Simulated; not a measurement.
# ZrSeS: the effect of functional

The system is ZrSeS.

```
Zr Se S
1.0
     3.72486    0.00000    0.00000
    -1.86243    3.22582    0.00000
     0.00000    0.00000    6.19298
Zr Se S
1 1 1
Direct
  0.00000 0.00000 0.01251
  0.66667 0.33333 0.75338
  0.33333 0.66667 0.23411
```

The cell comes from a database or a generator and needn't be the stable form of this composition.

The cell isn't the ideal one: volume scaled by 0.98.

Alike in all runs:

| Property | Result |
| --- | --- |
| Program | unnamed code |
| Task | single point |
| Potentials or basis | built-in PAW |
| k mesh | 8 × 8 × 5 |
| Occupations | fermi-dirac, width 0.05 eV |
| Spin | no spin polarisation |

```csv
functional,cutoff,gap on the mesh (eV),pressure (GPa),largest force (eV/Å)
LDA,420 eV (not typed: the program's choice for these potentials),0.59,-2.9,0.12
PBEsol,420 eV (not typed: the program's choice for these potentials),0.62,-0.8,0.14
r2SCAN,500 eV (not typed: the program's choice for these potentials),?,?,?
```

Problem. What does the run with functional r2SCAN give?

Solution. gap on the mesh 1.00 eV; pressure 1.8 GPa; largest force 0.22 eV/Å.

Caveats: odd divisions of the mesh miss points on the zone boundary, where band edges often lie, so the gap on the mesh can be too wide; the PAW data sets come from PBE, with cores solved anew for the run's functional, which leaves a small shift of forces and pressure; this functional lacks dispersion, which binds the layers, so the pressure and a relaxed spacing across them are unreliable (some runs).

A k mesh can miss the band edges.

Wall time of the runs with 3 atoms in the input: LDA single point, 3.5 s; PBEsol single point, 5.1 s; r2SCAN single point, 7.4 s. They ran on one thread of Intel Xeon at 2.3 GHz. Launch command: `dft run input.yaml --threads 1 --pin off --max-ram 3584MiB --backend cpu --events-out ev --progress --plain --runs-dir out`. This isn't a like-for-like benchmark. The hosts were shared, and the program was a development build.
